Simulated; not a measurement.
# ZnS: Se on an S site

All numbers are calculated (PBEsol, no spin polarisation, no spin-orbit coupling; PAW set soft_2, 420 eV, k-mesh 2×2×2 shifted by half a step), not measured.

The relaxed host crystal (Kohn–Sham gap 2.09 eV):

```xyz
2
Lattice="0.0000 2.6781 2.6781 2.6781 0.0000 2.6781 2.6781 2.6781 0.0000" Properties=species:S:1:pos:R:3 pbc="T T T"
Zn    0.0000    0.0000    0.0000
S     1.3390    1.3390    1.3390
```

Supercell of 32 atoms, rows of the matrix [[1,1,-3],[1,1,1],[1,-3,1]] times the cell vectors; Se on an S site at (0.250, 0.250, 0.250) in fractions of the cell above. Atoms are relaxed at the host's cell.

Distances from the Se atom (Å), by shell of the perfect crystal:

```csv
shell,perfect crystal,"relaxed, charge 0"
4 Zn,2.32,2.41
```

| charge | gap of the cell on the mesh (eV) | carriers |
| --- | --- | --- |
| 0 | 3.69 | none in the bands |

On this mesh the host's own supercell has a gap of 3.74 eV.

Formation energy of the neutral defect: 0.37 eV, taking atoms from and to the elements' standard states (no corrections for gases), so it belongs to those chemical potentials alone.

Caveats: semilocal functionals make gaps too small, which shifts levels too; small supercell, so energies and levels can be off by tenths of an eV; the atoms kept the symmetry of the start, so a distorted state could lie lower.

Timing: 4 of the runs behind this (inputs of 2 to 32 atoms) took 0.84 to 29 s of wall time each, on 8 threads of Arm Neoverse V1. Of these: PBEsol cell relaxation (2 atoms), 1.6 s; PBEsol single point (32 atoms), 5.2 s; PBEsol relaxation (32 atoms), 29 s. The times give a sense of scale, and aren't a controlled comparison. The machines were shared with other jobs. The program was a development build.
